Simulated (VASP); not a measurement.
Input of a VASP 6.6.1 run:

Contents of INCAR:

```
SYSTEM = SnAs
  ALGO = Fast
  EDIFF = 1E-7
  EDIFFG = -0.002
  ENCUT = 520
  GGA = PS
  IBRION = 2
  ISIF = 3
  ISMEAR = 0
  LASPH = .True.
  LCHARG = .False.
  LREAL = .False.
  LWAVE = .False.
  NELM = 60
  NSW = 80
  PREC = Accurate
  SIGMA = 0.02
```

KPOINTS

```
k-points
0
Gamma
  10 10 10
  0 0 0
```

Contents of POSCAR:

```
SnAs                                    
1.0
    0.0000000000      2.8584490179      2.8584490179
    2.8584490179      0.0000000000      2.8584490179
    2.8584490179      2.8584490179      0.0000000000
  Sn              As            
     1     1
Direct
     0.0000000000000000    0.0000000000000000    0.0000000000000000
     0.5000000000000000    0.5000000000000000    0.5000000000000000
```

Potentials or basis: VASP PAW PBE potentials, release 64 (Sn_d, As).

Command:

```bash
$ cat potpaw_PBE.64/Sn_d/POTCAR potpaw_PBE.64/As/POTCAR > POTCAR
$ mpirun -np 1 vasp_std > vasp.out
```

Question: Estimate the band gap on the k mesh.

Answer: None (metal or under the smearing width).

Question: What does it give for the space group after relaxing (to 0.05 Å)?

Answer: Fm-3m (No. 225).

Final structure:
```yaml
crystal:
  lattice:
    - [0.00000, 2.85855, 2.85855]
    - [2.85855, 0.00000, 2.85855]
    - [2.85855, 2.85855, 0.00000]
  atoms:
    - { symbol: Sn, position: [0.00000, 0.00000, 0.00000] }
    - { symbol: As, position: [0.50000, 0.50000, 0.50000] }
```

Time and hardware: the PBEsol cell relaxation behind this (2 atoms in its input) took 24 s of wall time on one MPI rank of Intel Xeon 6975P-C (Granite Rapids). The host was shared, so the time is rough.
